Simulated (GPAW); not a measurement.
# CdS (Greenockite) (P6_3mc) in GPAW: a series of runs

One crystal, CdS (Greenockite), is run at these levels: PBE, OLYP+D4; tasks: single point, relaxation of cell and atoms.

Everything below comes from runs of GPAW 26.7.0. Logs are shortened: lines on timing, memory, paths and dates and some standing lists are left out, and cuts for length are marked. The log counts tension as positive stress, the text compression.

## 1. The crystal as given

It takes space group P6_3mc (No. 186, hexagonal). Conventional cell: a = 4.150 Å, b = 4.150 Å, c = 6.737 Å, α = 90.00°, β = 90.00°, γ = 120.00°. Cd (site symmetry 3m) has 4 S at 2.53 to 2.54 Å as nearest neighbours. S (site symmetry 3m) has 4 Cd at 2.53 to 2.54 Å as nearest neighbours.

## 2. Single point, PBE

run.py reads:

```python
from ase.dft.bandgap import bandgap
from ase.io import read, write
from ase.units import GPa
from gpaw import GPAW, PW

atoms = read('CdS.cif')

calc = GPAW(mode=PW(1200),
            xc='PBE',
            kpts={'size': (5, 5, 3), 'gamma': True},
            occupations={'name': 'fermi-dirac', 'width': 0.05},
            nbands=31,
            convergence={'density': 1e-05, 'energy': 1e-05},
            maxiter=60,
            txt='gpaw.txt')
atoms.calc = calc
energy = atoms.get_potential_energy()
forces = atoms.get_forces()
stress = atoms.get_stress()
calc.write('gs.gpw')
write('result.traj', atoms)
print(f'Energy: {energy:.6f} eV')
print('Forces (eV/A):')
print(forces.round(4))
print('Stress (GPa):', (stress / GPa).round(3))
print('Fermi level:', round(calc.get_fermi_level(), 4), 'eV')
print(f'Gap: {bandgap(calc)[0]:.4f} eV, direct: {bandgap(calc, direct=True)[0]:.4f} eV')
```

CdS.cif reads:

```cif
data_CdS
_cell_length_a 4.15000000
_cell_length_b 4.15000000
_cell_length_c 6.73700000
_cell_angle_alpha 90.00000000
_cell_angle_beta 90.00000000
_cell_angle_gamma 120.00000000
_space_group_name_H-M_alt 'P6_3mc'
_space_group_name_Hall 'P 6c -2c'
_space_group_IT_number 186
loop_
_space_group_symop_operation_xyz
'x,y,z'
'x-y,x,z+1/2'
'-y,x-y,z'
'-x,-y,z+1/2'
'-x+y,-x,z'
'y,-x+y,z+1/2'
'y,x,z+1/2'
'x,x-y,z'
'x-y,-y,z+1/2'
'-y,-x,z'
'-x,-x+y,z+1/2'
'-x+y,y,z'
loop_
_atom_site_label
_atom_site_type_symbol
_atom_site_symmetry_multiplicity
_atom_site_Wyckoff_symbol
_atom_site_fract_x
_atom_site_fract_y
_atom_site_fract_z
_atom_site_occupancy
Cd1 Cd 2 b 0.6666666667 0.3333333333 0.5000000000 1
S1 S 2 b 0.6666666667 0.3333333333 0.8750000000 1
```

Potentials or basis: GPAW PAW data sets (gpaw-data 1.2.1), pw.

Launch:

```bash
> OMP_NUM_THREADS=1 python run.py
```

gpaw.txt:

```text
__  _  _
 | _ |_)|_||  |
 |__||  | ||/\| - 26.7.0

Input parameters:
  mode=PW(ecut=1200.0),
  convergence={'density': 1e-05, 'energy': 1e-05},
  kpts=MonkhorstPack(size=(5, 5, 3), gamma=True),
  maxiter=60,
  nbands=31,
  occupations=Occupations(name='fermi-dirac', width=0.05),
  xc=XC(name='PBE')

Diagonalizing LCAO Hamiltonian
Converting LCAO to pw mode

            S

            Cd
        S

        Cd

Atoms  # Å, Bohr magnetons
|   | symbol |        x |        y |        z |    initial magnetic moments |
|---|--------|----------|----------|----------|-----------------------------|
| 0 |     Cd | 2.075000 | 1.198002 | 3.368500 | ( 0.0000,  0.0000,  0.0000) |
| 1 |     Cd | 0.000000 | 2.396004 | 0.000000 | ( 0.0000,  0.0000,  0.0000) |
| 2 |      S | 2.075000 | 1.198002 | 5.894875 | ( 0.0000,  0.0000,  0.0000) |
| 3 |      S | 0.000000 | 2.396004 | 2.526375 | ( 0.0000,  0.0000,  0.0000) |

Unit cell  # Å
| periodic |         x |        y |        z |  lengths |     angles |
|----------|-----------|----------|----------|----------|------------|
|      yes |  4.150000 | 0.000000 | 0.000000 | 4.150000 |  90.000000 |
|      yes | -2.075000 | 3.594005 | 0.000000 | 4.150000 |  90.000000 |
|      yes |  0.000000 | 0.000000 | 6.737000 | 6.737000 | 120.000000 |

Number of symmetries: 6
Symmetry operations  # r_c * U_cc + t_c -> r_c
|   | kind |            matrix            |
|---|------|------------------------------|
| 0 |  σ   |  1, 1, 0,  0,-1, 0,  0, 0, 1 |
| 1 |  E   |  1, 0, 0,  0, 1, 0,  0, 0, 1 |
| 2 |  C3  |  0, 1, 0, -1,-1, 0,  0, 0, 1 |
| 3 |  σ   |  0,-1, 0, -1, 0, 0,  0, 0, 1 |
| 4 |  σ   | -1, 0, 0,  1, 1, 0,  0, 0, 1 |
| 5 |  C3  | -1,-1, 0,  1, 0, 0,  0, 0, 1 |

BZ-sampling:
  Number of BZ points: 75
  Number of IBZ points: 12

  Monkhorst-Pack size: [5, 5, 3]
  Monkhorst-Pack shift: [0, 0, 0]

K-points  # in reciprocal-cell coordinates
|     |                                coordinates |     weight |
|-----|--------------------------------------------|------------|
|   0 | (  0.00000000,   0.00000000,   0.00000000) | 0.01333333 |
|   1 | (  0.00000000,   0.00000000,   0.33333333) | 0.02666667 |
|   2 | (  0.20000000,   0.00000000,  -0.33333333) | 0.08000000 |
|   3 | (  0.20000000,   0.00000000,   0.00000000) | 0.08000000 |
|   4 | (  0.20000000,   0.00000000,   0.33333333) | 0.08000000 |
|   5 | (  0.40000000,  -0.20000000,   0.00000000) | 0.08000000 |
|   6 | (  0.40000000,  -0.20000000,   0.33333333) | 0.16000000 |
|   7 | (  0.40000000,   0.00000000,  -0.33333333) | 0.08000000 |
|   8 | (  0.40000000,   0.00000000,   0.00000000) | 0.08000000 |
|   9 | (  0.40000000,   0.00000000,   0.33333333) | 0.08000000 |
| ... |                                            |            |
|  11 | (  0.40000000,   0.40000000,   0.33333333) | 0.16000000 |

Plane wave coefficients: 9502
Cutoff: 1200.0 eV

Spin-components: 1 (collinear spins)
Bands:           31
Projectors:      22
Spin-degeneracy: 2
Datatype:        complex128

Parallelization:
  kpt:    1
  domain: 1
  band:   1

Density:
  Valence electrons: 36.0
  Components: 1
  Grid points: [35 35 54]
  Charge: 0.0  # |e|

Potential:
  Grid points: [35 35 54]

species:
  Cd:
    name:    Cadmium
    Z:       48.0
    valence: 12
    core:    36
    charge:  0.0  # [|e|]
    compensation charges:
      type: gauss
      rc: 0.38  # [Å]
      lmax: 2
    cutoffs:
      filter: 2.12  # [Å]
      core: 2.62  # [Å]
    projectors
    | kind |    occ | energy [eV] | rcut [Å] |
    |------|--------|-------------|----------|
    |   5s |  2.000 |      -5.655 |    1.191 |
    |   5p |  0.000 |      -1.186 |    1.228 |
    |   4d | 10.000 |     -11.739 |    1.164 |
    |    s |        |      21.556 |    1.191 |
    |    p |        |      26.026 |    1.228 |
    |    d |        |      15.473 |    1.164 |

    Using partial waves for Cd as LCAO basis

  S:
    name:    Sulfur
    Z:       16.0
    valence: 6
    core:    10
    charge:  0.0  # [|e|]
    compensation charges:
      type: gauss
      rc: 0.24  # [Å]
      lmax: 2
    cutoffs:
      filter: 1.77  # [Å]
      core: 1.66  # [Å]
    projectors
    | kind |    occ | energy [eV] | rcut [Å] |
    |------|--------|-------------|----------|
    |   3s |  2.000 |     -17.254 |    0.974 |
    |   3p |  4.000 |      -7.008 |    0.979 |
    |    s |        |       9.957 |    0.974 |
    |    p |        |      20.203 |    0.979 |
    |    d |        |       0.000 |    0.900 |

    Using partial waves for S as LCAO basis

Reference energy: -326061.476468  # eV

eigensolver:
  PPCG
  Converge bands: occupied
  niter=2

density mixing:
  MSR1-Mixer
  Pratt-step length: 0.05
  Maximum mixing coefficient: 0.75
  Old densities: 10
  SVD Regularization: 0.005
  Good broyden scale: 1.0
  Trust region scale: 1.0
  Backstep threshold: 4.0
  History deletion threshold: 6.0
  Fourier metric: weight=20.0, sigma=0.015

occupation numbers:
  Fermi-Dirac:
    width: 0.0500  # eV

poisson solver:
  ecut: 9600.0  # eV

xc functional:
  name: PBE with 2 nearest neighbor stencil

convergence criteria:
- Maximum integral of absolute [dens]ity change: 1e-05 electrons / valence electron
- Maximum [total energy] change in last 3 cyles: 1e-05 eV / valence electron
- Maximum integral of absolute [eigenst]ate change: 4e-08 eV^2 / valence electron
maximum number of iterations: 60

SCF iterations
|iter     | |      energy | eigst |  dens |
|---------|-|-------------|-------|-------|
|iter:   1| |  -13.706209 | -0.34 |       |
|iter:   2| |  -13.480325 | -2.08 | -1.12 |
|iter:   3| |  -12.687992 | -1.35 | -1.16 |
|iter:   4| |  -12.683908 | -3.18 | -1.73 |
|iter:   5| |  -12.683157 | -3.60 | -2.16 |
|iter:   6| |  -12.683266 | -4.94 | -2.86 |
|iter:   7| |  -12.683280c| -6.22 | -3.47 |
|iter:   8| |  -12.683280c| -7.65c| -4.51 |
|iter:   9| |  -12.683280c| -8.08c| -5.03c|

Converged in 9 steps
Energy contributions relative to reference atoms: (reference = -326061.476468)

Energy contributions:
  Kinetic:          37.136597
  Coulomb:         -33.709495
  Zero:              0.347421
  External:          0.000000
  Xc:              -16.457802
  Entropy:          -0.000000
  Spinorbit:         0.000000
  ----------------------------
  Free energy:     -12.683280
  Extrapolated:    -12.683280

dipole moment: (-0.000000, -0.000021, -19.024466)  # |e|*Ang

Fermi level: 4.077
Eigenvalues  # (at kpt = [0.000, 0.000, 0.000])
| band index |      eig [eV] | occ [0-2] |
|------------|---------------|-----------|
|          0 |        -8.849 |     2.000 |
|        ... |               |           |
|         10 |        -3.654 |     2.000 |
|         11 |        -3.320 |     2.000 |
|         12 |        -0.881 |     2.000 |
|         13 |         2.702 |     2.000 |
|         14 |         2.702 |     2.000 |
|         15 |         3.423 |     2.000 |
[... 8 lines left out ...]
|         24 |        10.994 |     0.000 |
|         25 |        11.132 |     0.000 |
|        ... |               |           |
|         30 |        15.388 |     0.000 |

Gap: 1.173 eV
Transition (v -> c):
  (s=0, k=0, n=17, [0.00, 0.00, 0.00]) -> (s=0, k=0, n=18, [0.00, 0.00, 0.00])
No difference between direct/indirect transitions

Forces  # eV/Ang
|        x |        y |        z |
|----------|----------|----------|
| -0.00000 |  0.00000 | -0.06457 |  # Cd   0
| -0.00000 | -0.00000 | -0.06427 |  # Cd   1
| -0.00000 |  0.00000 |  0.06442 |  # S    2
|  0.00000 |  0.00000 |  0.06403 |  # S    3

Stress tensor  # eV/Ang^3
|         x |         y |         z |
|-----------|-----------|-----------|
| -0.010506 |  0.000000 | -0.000000 |
|  0.000000 | -0.010506 | -0.000000 |
| -0.000000 | -0.000000 | -0.014219 |

# Writing to gs.gpw (mode='')
```

It took 65 s on 1 thread of Arm Neoverse V1, shared host; peak memory 0.33 GiB.

Results:

| Property | Result |
| --- | --- |
| Free energy | -12.6833 eV |
| Pressure | 1.9 GPa |
| Largest force | 0.065 eV/Å |
| Band gap on the k mesh | 1.17 eV, direct |

Forces in eV/Å, atoms in the order of the input:
```
Cd   0.000  0.000 -0.065
Cd   0.000  0.000 -0.064
S    0.000  0.000  0.064
S    0.000  0.000  0.064
```

Levels at points of the mesh, in eV from the valence-band top:
```csv
k point,band 14,band 15,band 16,band 17,band 18,band 19,band 20,band 21,band 22,band 23
"(0.00, 0.00, 0.00)",-0.76,-0.76,-0.04,0.00,0.00,1.17,2.77,6.42,6.42,6.75
```

## 3. Relaxation of cell and atoms, OLYP+D4

run.py reads:

```python
from ase.calculators.mixing import SumCalculator
from ase.filters import FrechetCellFilter
from ase.io import read, write
from ase.optimize import BFGS
from dftd4.ase import DFTD4
from gpaw import GPAW, PW, setup_paths

setup_paths.insert(0, '.')

atoms = read('CdS.cif')

calc = GPAW(mode=PW(600),
            xc='GGA_X_OPTX+GGA_C_LYP',
            kpts={'size': (5, 5, 3), 'gamma': True},
            occupations={'name': 'fermi-dirac', 'width': 0.05},
            nbands=31,
            convergence={'density': 1e-05, 'energy': 1e-05},
            eigensolver='davidson',
            maxiter=150,
            txt='gpaw.txt')
atoms.calc = SumCalculator([calc, DFTD4(method='olyp')])
opt = BFGS(FrechetCellFilter(atoms), trajectory='relax.traj', logfile='-')
done = opt.run(fmax=0.02, steps=100)
calc.write('gs.gpw')
write('result.traj', atoms)
print('Converged:', done)
print('Cell:', atoms.cell.cellpar().round(4))
print('Volume:', round(atoms.get_volume(), 4))
print(atoms.get_scaled_positions().round(5))
```

CdS.cif is that of step 2.

Potentials or basis: PAW data sets generated in the run's folder for this functional, pw.

Launch:

```bash
> gpaw-setup -f GGA_X_OPTX+GGA_C_LYP Cd S
> OMP_NUM_THREADS=1 python run.py
```

It took 3.3 min on 1 thread of Arm Neoverse V1, shared host; peak memory 0.28 GiB.

The run converged. Its results:

```yaml
Free_energy: -13.3360 eV
Relaxed_volume: 24.41 Å³/atom
Relaxed_cell: a = 4.109 Å, b = 4.109 Å, c = 6.680 Å, α = 90.00°, β = 90.00°, γ = 120.00°
Space_group_after_relaxing_to_0.05_Å: P6_3mc (No. 186)
Energy_gained_by_relaxing: 3.7 meV/atom
Ionic_steps: 6
Pressure_after_relaxing: 0.0 GPa
Band_gap_on_the_k_mesh: 1.75 eV, direct
Dispersion_energy_per_atom: -0.758 eV
```

The path:
| step | energy change (eV) | largest force (eV/Å) | pressure (GPa) | volume (Å³) |
| --- | --- | --- | --- | --- |
| 1 | 0.0000 | 0.0661 | -1.58 | 100.48 |
| 2 | -0.0027 | 0.0550 | -1.45 | 100.22 |
| 3 | -0.0142 | 0.0480 | -0.06 | 97.70 |
| 4 | -0.0144 | 0.0365 | -0.10 | 97.77 |
| 5 | -0.0147 | 0.0080 | -0.09 | 97.75 |
| 6 | -0.0147 | 0.0007 | -0.03 | 97.65 |

Final structure:
```xyz
4
Lattice="4.1086 0.0000 0.0000 -2.0543 3.5581 0.0000 0.0000 0.0000 6.6797" Properties=species:S:1:pos:R:3 pbc="T T T"
Cd    2.0543    1.1860    3.3343
Cd    0.0000    2.3721   -0.0055
S     2.0543    1.1860    5.8502
S     0.0000    2.3721    2.5103
```

Levels at points of the mesh, in eV from the valence-band top:
| k point | band 14 | band 15 | band 16 | band 17 | band 18 | band 19 | band 20 | band 21 | band 22 | band 23 |
| --- | --- | --- | --- | --- | --- | --- | --- | --- | --- | --- |
| (0.00, 0.00, 0.00) | -0.76 | -0.76 | -0.04 | 0.00 | 0.00 | 1.75 | 3.17 | 6.69 | 6.69 | 6.99 |

Caveat: the real-space grid changes only in steps as the cell moves.

## 4. Single point, PBE

run.py reads:

```python
from ase.dft.bandgap import bandgap
from ase.io import read, write
from ase.units import GPa
from gpaw import GPAW, PW

atoms = read('CdS.xyz')

calc = GPAW(mode=PW(600),
            xc='PBE',
            kpts={'size': (10, 10, 5), 'gamma': True},
            occupations={'name': 'fermi-dirac', 'width': 0.05},
            nbands=31,
            convergence={'density': 1e-05, 'energy': 1e-05},
            maxiter=60,
            txt='gpaw.txt')
atoms.calc = calc
energy = atoms.get_potential_energy()
forces = atoms.get_forces()
stress = atoms.get_stress()
calc.write('gs.gpw')
write('result.traj', atoms)
print(f'Energy: {energy:.6f} eV')
print('Forces (eV/A):')
print(forces.round(4))
print('Stress (GPa):', (stress / GPa).round(3))
print('Fermi level:', round(calc.get_fermi_level(), 4), 'eV')
print(f'Gap: {bandgap(calc)[0]:.4f} eV, direct: {bandgap(calc, direct=True)[0]:.4f} eV')
```

CdS.xyz reads:

```xyz
4
Lattice="4.1500000000 0.0000000000 0.0000000000 -2.0750000000 3.5940054257 0.0000000000 0.0000000000 0.0000000000 6.7370000000" Properties=species:S:1:pos:R:3 pbc="T T T"
Cd     2.0750000002      1.1980018084      3.3685000000
Cd    -0.0000000002      2.3960036173      0.0000000000
S      2.0750000002      1.1980018084      5.8948750000
S     -0.0000000002      2.3960036173      2.5263750000
```

Potentials or basis: GPAW PAW data sets (gpaw-data 1.2.1), pw.

Launch:

```bash
> OMP_NUM_THREADS=1 python run.py
```

gpaw.txt:

```text
__  _  _
 | _ |_)|_||  |
 |__||  | ||/\| - 26.7.0

Input parameters:
  mode=PW(ecut=600.0),
  convergence={'density': 1e-05, 'energy': 1e-05},
  kpts=MonkhorstPack(size=(10, 10, 5), gamma=True),
  maxiter=60,
  nbands=31,
  occupations=Occupations(name='fermi-dirac', width=0.05),
  xc=XC(name='PBE')

Diagonalizing LCAO Hamiltonian
Converting LCAO to pw mode

            S

            Cd
        S

        Cd

Atoms  # Å, Bohr magnetons
|   | symbol |         x |        y |        z |    initial magnetic moments |
|---|--------|-----------|----------|----------|-----------------------------|
| 0 |     Cd |  2.075000 | 1.198002 | 3.368500 | ( 0.0000,  0.0000,  0.0000) |
| 1 |     Cd | -0.000000 | 2.396004 | 0.000000 | ( 0.0000,  0.0000,  0.0000) |
| 2 |      S |  2.075000 | 1.198002 | 5.894875 | ( 0.0000,  0.0000,  0.0000) |
| 3 |      S | -0.000000 | 2.396004 | 2.526375 | ( 0.0000,  0.0000,  0.0000) |

Unit cell  # Å
| periodic |         x |        y |        z |  lengths |     angles |
[... 171 lines left out ...]
  Spinorbit:         0.000000
  ----------------------------
  Free energy:     -12.680089
  Extrapolated:    -12.680089

dipole moment: (0.000001, -0.000022, -18.993689)  # |e|*Ang

Fermi level: 4.097
Eigenvalues  # (at kpt = [0.000, 0.000, 0.000])
| band index |      eig [eV] | occ [0-2] |
|------------|---------------|-----------|
|          0 |        -8.851 |     2.000 |
|        ... |               |           |
|         10 |        -3.654 |     2.000 |
|         11 |        -3.320 |     2.000 |
|         12 |        -0.883 |     2.000 |
|         13 |         2.698 |     2.000 |
|         14 |         2.698 |     2.000 |
|         15 |         3.419 |     2.000 |
[... 8 lines left out ...]
|         24 |        10.993 |     0.000 |
|         25 |        11.129 |     0.000 |
|        ... |               |           |
|         30 |        14.983 |     0.000 |

Gap: 1.177 eV
Transition (v -> c):
  (s=0, k=0, n=17, [0.00, 0.00, 0.00]) -> (s=0, k=0, n=18, [0.00, 0.00, 0.00])
No difference between direct/indirect transitions

Forces  # eV/Ang
|        x |        y |        z |
|----------|----------|----------|
|  0.00000 |  0.00000 | -0.06728 |  # Cd   0
|  0.00000 |  0.00000 | -0.06755 |  # Cd   1
| -0.00000 |  0.00000 |  0.06720 |  # S    2
|  0.00000 | -0.00000 |  0.06751 |  # S    3

Stress tensor  # eV/Ang^3
|         x |         y |         z |
|-----------|-----------|-----------|
| -0.010023 |  0.000000 | -0.000000 |
|  0.000000 | -0.010023 | -0.000000 |
| -0.000000 | -0.000000 | -0.014090 |

# Writing to gs.gpw (mode='')
```

Run time: 1.7 min. Hardware: 1 thread of Arm Neoverse V1, shared host; peak memory 0.3 GiB.

Results:

| Item | Value |
| --- | --- |
| Free energy | -12.6801 eV |
| Pressure | 1.8 GPa |
| Largest force | 0.068 eV/Å |
| Band gap on the k mesh | 1.18 eV, direct |

Forces in eV/Å, atoms in the order of the input:
```
Cd   0.000  0.000 -0.067
Cd   0.000  0.000 -0.068
S    0.000  0.000  0.067
S    0.000  0.000  0.068
```

## 5. The runs side by side

| task | level | potentials or basis | cell | k mesh | cutoff (eV) | maxiter | eigensolver | optimizer | fmax | max steps | other keys | gap on the mesh (eV) | pressure (GPa) | largest force (eV/Å) |
| --- | --- | --- | --- | --- | --- | --- | --- | --- | --- | --- | --- | --- | --- | --- |
| single point | PBE | GPAW PAW data sets (gpaw-data 1.2.1), pw | as given | 5 × 5 × 3 | 1200 | 60 | - | - | - | - | several, not listed | 1.17 | 1.9 | 0.06 |
| relaxation of cell and atoms | OLYP+D4 | PAW data sets generated in the run's folder for this functional, pw | relaxed | 5 × 5 × 3 | 600 | 150 | davidson | BFGS | 0.02 eV/Å | 100 | - | 1.75 | 0.0 | - |
| single point | PBE | GPAW PAW data sets (gpaw-data 1.2.1), pw | as given | 10 × 10 × 5 | 600 | 60 | - | - | - | - | several, not listed | 1.18 | 1.8 | 0.07 |

Alike in all rows: no spin polarisation; smearing fermi-dirac 0.05 eV.

Caveats: the real-space grid changes only in steps as the cell moves (some runs).

Total energies depend on the potentials used, so only differences within one code and one set of settings carry meaning.
